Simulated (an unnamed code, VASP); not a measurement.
## MnSb, level by level in two programs

```
Sb Mn
1.0
     4.23139    0.00000    0.00000
    -2.11570    3.66449    0.00000
     0.00000    0.00000    5.89336
Sb Mn
2 2
Direct
  0.66667 0.33333 0.75000
  0.33333 0.66667 0.25000
  0.00000 0.00000 0.50000
  0.00000 0.00000 0.00000
```

Change from the starting cell: volume scaled by 1.06.

Single points on this cell with VASP 6.6.1 and the unnamed code. Each row is one pair of runs. Alike in all rows: spin: collinear, ferromagnetic start; k mesh: 7 × 7 × 5; smearing: fermi-dirac, width 0.05 eV; VASP's potentials, cutoff: VASP PAW PBE potentials, release 64 (Sb, Mn_pv), 520 eV.

```csv
level,"unnamed code's potentials, cutoff","gap on the k mesh at the Fermi level (eV), VASP","gap on the k mesh at the Fermi level (eV), the unnamed code","pressure (GPa), VASP","pressure (GPa), the unnamed code","largest component of the traceless stress (GPa), VASP","largest component of the traceless stress (GPa), the unnamed code"
PBE,"PseudoDojo standard (PBE files), 1306 eV",none,none,-5.4,-4.7,0.38,0.28
PBE,"unnamed-code PAW, 420 eV",none,none,-5.4,-5.4,0.38,0.38
PBE,"JTH PAW, 1950 eV",none,none,-5.4,-5.3,0.38,0.36
```

Pressure (GPa): the two programs differ by at most 0.75; largest component of the traceless stress (GPa): the two programs differ by at most 0.108.

A gap of «none» marks a metal or a gap that the smearing closes.

Caveats: only a ferromagnetic start was run, and an antiferromagnetic order may lie lower in energy (some rows).

Wall times: PBE single point in the unnamed code (3 runs), 13 to 32 s each on 1 to 2 threads. They ran on various Arm Neoverse and Intel Xeon processors. The hosts were shared, so the times are rough. The unnamed code was a development build.
